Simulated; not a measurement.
# ScH2: levels along high-symmetry lines

```
CELL_PARAMETERS angstrom
0.00000 2.38409 2.38409
2.38409 0.00000 2.38409
2.38409 2.38409 0.00000
ATOMIC_POSITIONS crystal
Sc 0.00000 0.00000 0.00000
H 0.25000 0.25000 0.25000
H 0.75000 0.75000 0.75000
```

Atom numbers follow the list: Sc1, H2, H3.

Structure from Materials Project entry mp-24237 (possibly hypothetical), not relaxed further.

Spin polarisation is left out, and whether a magnetic state lies lower isn't shown here.

Method: DFT, r2SCAN, all-electron LAPW, scalar-relativistic.

Numerical set-up: a Γ-centred 12×12×12 k mesh, Fermi–Dirac smearing of 0.08 eV, basis error target 1 meV/atom, no spin polarisation.

Points in fractions of the reciprocal vectors of this cell: Γ (0, 0, 0), X (0.5, 0, 0.5), U (0.625, 0.25, 0.625), K (0.375, 0.375, 0.75), L (0.5, 0.5, 0.5), W (0.5, 0.25, 0.75). The path joins them by straight lines in the order Γ–X–U–K–Γ–L–W–X; legs that retrace an earlier one aren't tabulated. Energies are in eV from the Fermi level.

(1) Is there a gap?

(2) List the levels between -20 and 2.5 eV at the symmetry points.

Results:

(1) none: with an odd electron count and no spin polarisation the bands can't all be full, a metal in this set-up (spin order or a larger cell could open a gap).

(2) 
Γ: -9.59, -0.28, 1.03 (×3)
X: -5.26, -5.01, -1.93
U: -5.37, -5.04, -1.22
K: -5.37, -5.04, -1.22
L: -6.57, -4.90, 1.12 (×2)
W: -5.15 (×2), -1.06, 2.07

The run behind this (3 atoms in its input) needed 13 s (wall time) on one thread (processor not recorded). Command: `dft run input.yaml --threads 1 --pin off --max-ram 4096MiB --backend cpu --events-out ev --progress --plain --runs-dir out`. The program was a development build.
